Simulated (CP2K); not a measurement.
# MgTe (Fm-3m) in CP2K: equation of state, part 2 of 2

CP2K 2026.2. Earlier steps stand in the parts before.

## Step 7: Single point, PBE, 24.69 Å³/atom (volume scaled by 0.94)

mgte_eos.inp reads:

```
&GLOBAL
  PROJECT mgte_eos
  RUN_TYPE ENERGY_FORCE
  PRINT_LEVEL LOW
&END GLOBAL
&FORCE_EVAL
  METHOD QS
  STRESS_TENSOR ANALYTICAL
  &DFT
    BASIS_SET_FILE_NAME BASIS_MOLOPT_UZH
    POTENTIAL_FILE_NAME POTENTIAL_UZH
    WFN_RESTART_FILE_NAME previous-RESTART.kp
    &MGRID
      CUTOFF 1400
      REL_CUTOFF 60
      NGRIDS 4
    &END MGRID
    &QS
      METHOD GPW
      EPS_DEFAULT 1.0E-10
    &END QS
    &KPOINTS
      SCHEME MONKHORST-PACK 8 8 8
      GAMMA_CENTERED T
      SYMMETRY T
      SYMMETRY_BACKEND SPGLIB
    &END KPOINTS
    &SCF
      SCF_GUESS RESTART
      EPS_SCF 1.0E-6
      MAX_SCF 100
      ADDED_MOS 10
      CHOLESKY OFF
      EPS_EIGVAL 1.0E-7
      &DIAGONALIZATION ON
        ALGORITHM STANDARD
      &END DIAGONALIZATION
      &MIXING ON
        METHOD BROYDEN_MIXING
        ALPHA 0.4
        BETA 1.5
        NBUFFER 8
      &END MIXING
      &SMEAR ON
        METHOD FERMI_DIRAC
        ELECTRONIC_TEMPERATURE [K] 580.226
      &END SMEAR
    &END SCF
    &XC
      &XC_FUNCTIONAL PBE
      &END XC_FUNCTIONAL
    &END XC
    &PRINT
      &KPOINTS ON
      &END KPOINTS
      &MULLIKEN ON
      &END MULLIKEN
      &MO ON
        ENERGIES T
        OCCUPATION_NUMBERS T
        &EACH
          QS_SCF 0
        &END EACH
        ADD_LAST NUMERIC
      &END MO
    &END PRINT
  &END DFT
  &SUBSYS
    &CELL
      ABC 4.1177897662 4.1177897661 4.1177897661
      ALPHA_BETA_GAMMA 60.0000000012 60.0000000005 60.0000000007
      PERIODIC XYZ
    &END CELL
    &COORD
      Te  4.1177897661 2.3774070299 1.6810806325
      Mg  0.0000000000 0.0000000000 0.0000000000
    &END COORD
    &KIND Te
      BASIS_SET TZVP-MOLOPT-PBE-GTH-q6
      POTENTIAL GTH-PBE-q6
    &END KIND
    &KIND Mg
      BASIS_SET TZVP-MOLOPT-PBE-GTH-q10
      POTENTIAL GTH-PBE-q10
    &END KIND
    &PRINT
      &ATOMIC_COORDINATES ON
      &END ATOMIC_COORDINATES
      &CELL ON
      &END CELL
    &END PRINT
  &END SUBSYS
  &PRINT
    &FORCES ON
    &END FORCES
    &STRESS_TENSOR ON
    &END STRESS_TENSOR
  &END PRINT
&END FORCE_EVAL
```

Potentials or basis: POTENTIAL_UZH Te GTH-PBE-q6, Mg GTH-PBE-q10; TZVP-MOLOPT-PBE-GTH basis.

Command:

```bash
> OMP_NUM_THREADS=1 cp2k.psmp -i mgte_eos.inp -o mgte_eos.out
```

mgte_eos.out:

```text

 CP2K| version string:                                       CP2K version 2026.2
 CP2K| Input file name                                              mgte_eos.inp

 GLOBAL| Force Environment number                                              1
 GLOBAL| Basis set file name                                    BASIS_MOLOPT_UZH
 GLOBAL| Potential file name                                       POTENTIAL_UZH
 GLOBAL| MM Potential file name                                     MM_POTENTIAL
 GLOBAL| Coordinate file name                                      __STD_INPUT__
 GLOBAL| Method name                                                        CP2K
 GLOBAL| Project name                                                   mgte_eos
 GLOBAL| Run type                                                   ENERGY_FORCE
 GLOBAL| FFT library                                                       FFTW3
[... 8 lines left out ...]
 GLOBAL| CPU model name                                                  UNKNOWN

 CELL| Volume [angstrom^3]:                                            49.371635
 CELL| Vector a [angstrom]:       4.118     0.000     0.000   |a| =     4.117790
 CELL| Vector b [angstrom]:       2.059     3.566     0.000   |b| =     4.117790
 CELL| Vector c [angstrom]:       2.059     1.189     3.362   |c| =     4.117790
 CELL| Angle (b,c), alpha [degree]:                                    60.000000
 CELL| Angle (a,c), beta  [degree]:                                    60.000000
 CELL| Angle (a,b), gamma [degree]:                                    60.000000
 CELL| Numerically orthorhombic:                                              NO
 CELL| Periodicity                                                           XYZ

[... 159 lines left out ...]
 MO|      4              -1.384554             -37.675622               2.000000
 MO|      5              -0.197203              -5.366171               2.000000
 MO|      6               0.028047               0.763190               2.000000
[... 327 lines left out ...]
 MO|     17               0.883368              24.037660               0.000000
 MO|     18               1.017637              27.691317               0.000000
 MO| Sum:                                                              16.000000
 MO| E(Fermi):            0.207269 a.u.          5.640074 eV

 [... the levels of further k-points ...]

 !-----------------------------------------------------------------------------!
                     Mulliken Population Analysis

 #  Atom  Element  Kind  Atomic population                           Net charge
       1     Te       1          6.920814                             -0.920814
       2     Mg       2          9.079186                              0.920814
 # Total charge                             16.000000                  0.000000

 !-----------------------------------------------------------------------------!

 ENERGY| Total FORCE_EVAL ( QS ) energy [hartree]            -71.541208171548433

 FORCES| Atomic forces [hartree/bohr]
 FORCES|   Atom     x               y               z               |f|
 FORCES|      1 -6.78402822E-10  1.89460494E-09 -4.05591454E-09   4.52771476E-09
 FORCES|      2  6.83891594E-10 -1.89042598E-09  4.04964051E-09   4.52117312E-09
 FORCES| Sum     5.48877228E-12  4.17896108E-12 -6.27402510E-12
 FORCES| Total atomic force                                       9.32489827E-12

 STRESS| Analytical stress tensor [bar]
 STRESS|                        x                   y                   z
 STRESS|      x        5.64044104315E+04   8.71330297134E+01   6.16540726109E+01
 STRESS|      y        8.71330297134E+01   5.63037989699E+04   3.55716485335E+01
 STRESS|      z        6.16540726109E+01   3.55716485335E+01   5.62785926030E+04
 STRESS| 1/3 Trace                                             5.63289340015E+04
 STRESS| Determinant                                           1.78727862062E+14

 STRESS| Eigenvectors and eigenvalues of the analytical stress tensor [bar]
 STRESS|                        1                   2                   3
 STRESS| Eigenvalues   5.62534173154E+04   5.62534977635E+04   5.64798869255E+04
 STRESS|      x          -0.407841615100     -0.408654878167      0.816496422247
 STRESS|      y           0.062187446071      0.879739869274      0.471370856080
 STRESS|      z           0.910932455533     -0.243020478480      0.333381325955
```

Results:

| Quantity | Value |
| --- | --- |
| Free energy | -1946.7353 eV |
| Pressure | 5.6 GPa |
| Band gap on the k mesh | 0.37 eV, indirect (least direct gap 2.39 eV) |
| Mulliken charges | Te -0.92; Mg +0.92 e |

Caveat: Mulliken charges move with the basis; spin-orbit coupling is left out, which moves the levels of the heavy elements; the basis of atomic orbitals isn't converged, which shifts pressures, moduli and gaps.

## Step 8: Single point, PBE, 27.84 Å³/atom (volume scaled by 1.06)

mgte_eos.inp, as its differences from that of step 7:

```diff
@@ -69,4 +69,4 @@
     &CELL
-      ABC 4.1177897662 4.1177897661 4.1177897661
-      ALPHA_BETA_GAMMA 60.0000000012 60.0000000005 60.0000000007
+      ABC 4.2860461253 4.2860461252 4.2860461252
+      ALPHA_BETA_GAMMA 60.0000000006 59.9999999997 59.9999999999
       PERIODIC XYZ
@@ -74,3 +74,3 @@
     &COORD
-      Te  4.1177897661 2.3774070299 1.6810806325
+      Te  4.2860461253 2.4745498841 1.7497710035
       Mg  0.0000000000 0.0000000000 0.0000000000
```

Command:

```bash
> OMP_NUM_THREADS=1 cp2k.psmp -i mgte_eos.inp -o mgte_eos.out
```

The run converged. Its results:

```yaml
Free_energy: -1946.8170 eV
Pressure: -0.7 GPa
Band_gap_on_the_k_mesh: 0.30 eV, indirect (least direct gap 1.75 eV)
Mulliken_charges: Te -0.87; Mg +0.87 e
```

Caveat: Mulliken charges move with the basis; spin-orbit coupling is left out, which moves the levels of the heavy elements; the basis of atomic orbitals isn't converged, which shifts pressures, moduli and gaps.

## Step 9: Equation of state, PBE

Potentials or basis: POTENTIAL_UZH Te GTH-PBE-q6, Mg GTH-PBE-q10; TZVP-MOLOPT-PBE-GTH basis.

This step only gathers the single runs of the series.

What came out:

| Property | Result |
| --- | --- |
| Equilibrium volume | 27.27 Å³/atom (rough: see the caveat) |
| Bulk modulus | 52 GPa (rough) |

Energy against volume, from the lowest point:
```tsv
volume (Å³/atom)	energy (meV/atom)
24.686	43.09
25.211	26.88
25.736	14.84
26.262	6.59
26.787	1.75
27.312	0.00
27.837	2.21
```

Caveat: the fit is doubtful: noisy points or a state that changes with volume; the basis of atomic orbitals isn't converged, which shifts pressures, moduli and gaps.
